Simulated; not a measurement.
**Na₂CO₃: do the settings matter for the field gradients?**

This input was run with an electronic-structure code:

```yaml
crystal:
  lattice:
    - [4.392383748, -2.6322013504, 0.0]
    - [4.392383748, 2.6322013504, 0.0]
    - [-1.352101854, 0.0, 5.7653172702]
  atoms:
    - { symbol: Na, position: [0.66906781, 0.66906781, 0.74078507] }
    - { symbol: Na, position: [0.33093219, 0.33093219, 0.25921493] }
    - { symbol: Na, position: [0.0, 0.0, 0.0] }
    - { symbol: Na, position: [0.0, 0.0, 0.5] }
    - { symbol: C, position: [0.335973, 0.335973, 0.75072194] }
    - { symbol: C, position: [0.664027, 0.664027, 0.24927806] }
    - { symbol: O, position: [0.21181048, 0.21181048, 0.83262606] }
    - { symbol: O, position: [0.38969017, 0.81339154, 0.29179268] }
    - { symbol: O, position: [0.18660846, 0.61030983, 0.70820732] }
    - { symbol: O, position: [0.81339154, 0.38969017, 0.29179268] }
    - { symbol: O, position: [0.61030983, 0.18660846, 0.70820732] }
    - { symbol: O, position: [0.78818952, 0.78818952, 0.16737394] }
kpoints:
  mp_grid: { grid: [5, 5, 4] }
scf:
  occupations: { method: fermi_dirac, width: 0.02 }
  n_extra_bands: 4
hamiltonian:
  xc: pbe
  pseudopotentials: { kind: paw, frozen_core: stored }
output:
  forces: true
  stress: true
  populations: true
  efg: { quadrupole_moments_barn: { Na: 0.104, O: -0.02558 } }
accuracy: high
total_charge: 1
```

It converged. Of its output the block on the nuclei alone is shown, without the SCF iterations, energies, forces and stress (one atom of each set):

```
--- PAW observables at the nuclei: V_zz in 10²¹ V/m², potentials from the cell's mean, atoms counted from 1 ---
  atom   1  Na V_zz =    +0.496639   η = 0.3382   by run symmetry: allowed   C_q = +1.2489 MHz
            electrostatic potential = -977.191087 V   contact ρ = none
  atom   3  Na V_zz =    -0.353585   η = 0.9719   by run symmetry: allowed   C_q = -0.8892 MHz
            electrostatic potential = -977.967917 V   contact ρ = none
  atom   4  Na V_zz =    +0.580607   η = 0.0154   by run symmetry: allowed   C_q = +1.4601 MHz
            electrostatic potential = -977.971861 V   contact ρ = none
  atom   5  C  V_zz =    +2.607512   η = 0.0071   by run symmetry: allowed
            electrostatic potential = -407.635475 V   contact ρ = none
  atom   7  O  V_zz =    +9.602771   η = 0.3037   by run symmetry: allowed   C_q = -5.9395 MHz
            electrostatic potential = -618.530777 V   contact ρ = none
  atom   8  O  V_zz =    +9.531008   η = 0.2508   by run symmetry: allowed   C_q = -5.8951 MHz
            electrostatic potential = -618.529726 V   contact ρ = none
```

Task: Can these gradients be trusted, and how do they compare with a run on standard settings?

Result: Only as results of these settings. Against the standard input the change is `scf.n_extra_bands`: not typed → 4; `accuracy`: not typed → high; `total_charge`: not typed → 1. A site carries the number of its first atom; V_zz in 10²¹ V/m².

```json
{"site": "Na1", "atom": "1", "V_zz standard": "0.66", "η standard": "0.32", "V_zz here": "0.50", "η here": "0.34"}
{"site": "Na3", "atom": "3", "V_zz standard": "-0.39", "η standard": "0.88", "V_zz here": "-0.35", "η here": "0.97"}
{"site": "Na4", "atom": "4", "V_zz standard": "0.67", "η standard": "0.16", "V_zz here": "0.58", "η here": "0.02"}
{"site": "C", "atom": "5", "V_zz standard": "2.66", "η standard": "0.01", "V_zz here": "2.61", "η here": "0.01"}
{"site": "O7", "atom": "7", "V_zz standard": "-12.55", "η standard": "0.94", "V_zz here": "9.60", "η here": "0.30"}
{"site": "O8", "atom": "8", "V_zz standard": "12.03", "η standard": "0.98", "V_zz here": "9.53", "η here": "0.25"}
```

The largest change of V_zz along a kept axis is on O8, from 12.03 to 9.53. The whole tensor moves most on O7, by 6.29 along its most changed direction. In per cent, |V_zz| changes by -2 on C, -21 on O (all sites that start above 2, bar those whose gradient vanishes or changes sign or whose main axis turns by over 40°). Where |V_zz| stays above 0.1 and the axes keep their order, η moves most on O8, from 0.98 to 0.25. On O7 the largest principal value lies along another axis in the second run, so the two V_zz can't be compared directly. The changed cell holds a charge of +1 on a uniform background, so it isn't the neutral crystal. It has an odd number of electrons and no spin polarisation, so the extra carrier is shared by both spins and spread out, where a real one carries spin and can localise. At these positions the changed run has forces up to 0.5 eV/Å, so its atoms aren't at their own equilibrium. The gap no longer holds the Fermi energy in the changed run, so its gradients also hang on the k-mesh and the smearing. SCF iterations: 7 and 13.

Timing: of two timed runs behind this (inputs of 12 atoms), the shorter needed 13 s of wall time and the longer 20 s, on one thread of Intel Xeon Platinum 8259CL (Skylake/Cascade Lake). Launch command: `dft run input.yaml --threads 1 --pin off --max-ram 3072MiB --backend cpu --events-out ev --progress --plain --runs-dir out`. The hosts were shared, and the program was a development build.
